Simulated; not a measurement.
## K: what changed settings do

All trials start from this input:

```yaml
crystal:
  lattice:
    - [2.43796235, -4.04761045, 0.0]
    - [2.43796235, 4.04761045, 0.0]
    - [0.0, 0.0, 7.81179801]
  atoms:
    - { symbol: K, position: [0.82061302, 0.17938698, 0.25] }
    - { symbol: K, position: [0.17938698, 0.82061302, 0.75] }
basis:
  ecutwfc: 420
kpoints:
  mp_grid: { grid: [4, 4, 2] }
hamiltonian:
  xc: pbe
scf:
  occupations: { method: gaussian, width: 0.1 }
output:
  forces: true
  stress: true
  eigenvalues: true
```

Command:

```bash
dft run input.yaml --threads 1 --pin off --max-ram 1331MiB --backend cpu --events-out ev --progress --plain --runs-dir out
```

The run converges in 6 SCF iterations on 14 irreducible k-points: pressure -0.11 GPa, largest force 0.004 eV/Å, no gap.

The inputs are trials, many of them unsound on purpose. Their numbers show the effect of the settings and aren't properties of the material. Each trial's input is given as a difference from the reference's; energies are extrapolated to zero smearing where there is one, and pressure is positive in compression. Charged cells sit in a uniform background, and their pressures hang on that convention.

Trial 1:

```diff
 kpoints:
-  mp_grid: { grid: [4, 4, 2] }
+  mp_grid: { grid: [1, 1, 1] }
 scf:
+  n_extra_bands: 2
+  mixing: { algorithm: anderson, globalisation: backtrack }
+  max_iter: 60
+dielectric:
+  field_mesh: kpoints
```

The program refuses the input:

```text
Error: dielectric: with output.stress: true / relax.cell: / md.ensemble: npt_langevin / elastic: — a dielectric run assembles no stress — the request is not carried onto its reference SCF, so the run would end without the tensor the deck asked for; drop the stress request and compute the stress in a separate scf run of the same crystal
```

Next try, with these keys changed back:

```diff
-dielectric:
-  field_mesh: kpoints
```

The run converges in 6 SCF iterations on 1 irreducible k-point: energy 1.24 eV per atom below the reference, pressure -1.53 GPa, gap on the sampled k-points 2.41 eV (the reference is a metal, so it comes from the sampling or the changed settings).

Trial 2:

```diff
 kpoints:
-  mp_grid: { grid: [4, 4, 2] }
+  mp_grid: { grid: [1, 1, 1], shift: [0, 0, 0.5] }
```

The run converges in 7 SCF iterations on 1 irreducible k-point: energy 585 meV per atom below the reference, pressure -0.44 GPa, no gap.

Trial 3:

```diff
 basis:
+  ecutrho_ratio: 10
 hamiltonian:
-  xc: pbe
+  xc: revpbe
+  dispersion: d3bj
 scf:
-  occupations: { method: gaussian, width: 0.1 }
+  occupations: { method: fermi_dirac, width: 0.014 }
+  lower_state_search: standard
+  n_extra_bands: 3
```

The run converges in 6 SCF iterations on 14 irreducible k-points: pressure -0.25 GPa, largest force 0.004 eV/Å, no gap. Forces of revPBE on these PAW sets can be off by 10 %.

Trial 4:

```diff
 basis:
+  xc_grid: fine
 kpoints:
-  mp_grid: { grid: [4, 4, 2] }
+  mp_grid: { grid: [2, 4, 2] }
 scf:
-  occupations: { method: gaussian, width: 0.1 }
+  occupations: { method: cold, width: "0.005 Ry" }
+  max_iter: 95
+relax:
+  adjacent_minimum: "off"
+  f_tol: 0.02
+elastic: {}
```

The program refuses the input:

```text
Error: YAML parse error: error: line 11 column 12: basis.xc_grid: `fine` is not a whole number from 1 to 63 (the points along each axis for each point of the dense box); leave the key out and the level goes by the root key accuracy, what the run computes, its functional and its kind of files
```

Next try, with these keys changed back:

```diff
 basis:
-  xc_grid: fine
```

The program refuses the input:

```text
Error: YAML parse error: relax, elastic: an input makes one kind of run: give each of these sections an input of its own (the manual's quickstart, § A run on a saved structure, says how one follows another)
```

Next try, with these keys changed back:

```diff
-relax:
-  adjacent_minimum: "off"
-  f_tol: 0.02
-elastic: {}
```

The run converges in 6 SCF iterations on 12 irreducible k-points: energy 90.6 meV per atom above the reference, pressure -0.03 GPa, no gap. It warns that the mesh lowers the symmetry.

Trial 5 (volume scaled):

```diff
 crystal:
   lattice:
-    - [2.43796235, -4.04761045, 0.0]
-    - [2.43796235, 4.04761045, 0.0]
-    - [0.0, 0.0, 7.81179801]
+    - [2.2660292399, -3.7621596705, 0.0]
+    - [2.2660292399, 3.7621596705, 0.0]
+    - [0.0, 0.0, 7.2608843639]
+total_charge: 0.5
 basis:
-  ecutwfc: 420
+  ecutwfc: "21 Ha"
 kpoints:
-  mp_grid: { grid: [4, 4, 2] }
+  mp_grid: { grid: [2, 2, 1] }
+relax:
+  adjacent_minimum: "off"
+  f_tol: 0.004
+  max_steps: 5
```

The relaxation ends after 4 steps and 21 SCF iterations, 4.50 meV per atom in free energy under its start, at 61.90 Å³/atom: pressure 2.12 GPa (with the neutralising background of the charged cell), no gap. It warns that the SCF threshold is loose for the stress.

Trial 6:

```diff
 basis:
-  ecutwfc: 420
+  ecutwfc: 280
 hamiltonian:
-  xc: pbe
+  xc: revpbe
 output:
+  dos: { method: smearing }
```

The run converges in 6 SCF iterations on 14 irreducible k-points: pressure 0.14 GPa, largest force 0.003 eV/Å, no gap. It warns that the cutoff lies under the recommended one, 420 eV for these potentials.

Trial 7:

```diff
 scf:
-  occupations: { method: gaussian, width: 0.1 }
+  occupations: { method: tetrahedron_uncorrected }
+  mixing: { algorithm: broyden, ndim: 1, beta: 1.0, preconditioner: none }
+  initial_density: { chi_scale: 0, normalization: atom }
+  max_iter: 60
+md:
+  timestep: 1.0
+  n_steps: 4
+  ensemble: berendsen
+  temperature: 600
+  initial_velocities: maxwell_boltzmann
+  seed: 72
```

The program refuses the input:

```text
Error: YAML parse error: error: line 27 column 13: unknown variant `berendsen`, expected one of nve, nve_milne, nvt_langevin, nvt_nose_hoover, npt_langevin
```

Next try, with these keys changed back:

```diff
-md:
-  timestep: 1.0
-  n_steps: 4
-  ensemble: berendsen
-  temperature: 600
-  initial_velocities: maxwell_boltzmann
-  seed: 72
```

The run converges in 6 SCF iterations on 14 irreducible k-points: energy 151 meV per atom above the reference, pressure 0.02 GPa, no gap. It warns that the printed bands weren't solved further after the SCF.

Trial 8 (origin moved):

```diff
 crystal:
   atoms:
-    - { symbol: K, position: [0.82061302, 0.17938698, 0.25] }
-    - { symbol: K, position: [0.17938698, 0.82061302, 0.75] }
+    - { symbol: K, position: [1.37461302, 0.22338698, 0.297] }
+    - { symbol: K, position: [0.73338698, 0.86461302, 0.797] }
 kpoints:
-  mp_grid: { grid: [4, 4, 2] }
+  mp_grid: { grid: [2, 2, 1] }
 hamiltonian:
-  xc: pbe
+  xc: pbesol
 scf:
-  occupations: { method: gaussian, width: 0.1 }
+  occupations: { method: cold, width: 0.012 }
```

The run converges in 10 SCF iterations on 3 irreducible k-points: pressure 0.12 GPa, largest force 0.014 eV/Å, gap on the sampled k-points 0.15 eV (the reference is a metal, so it comes from the sampling or the changed settings).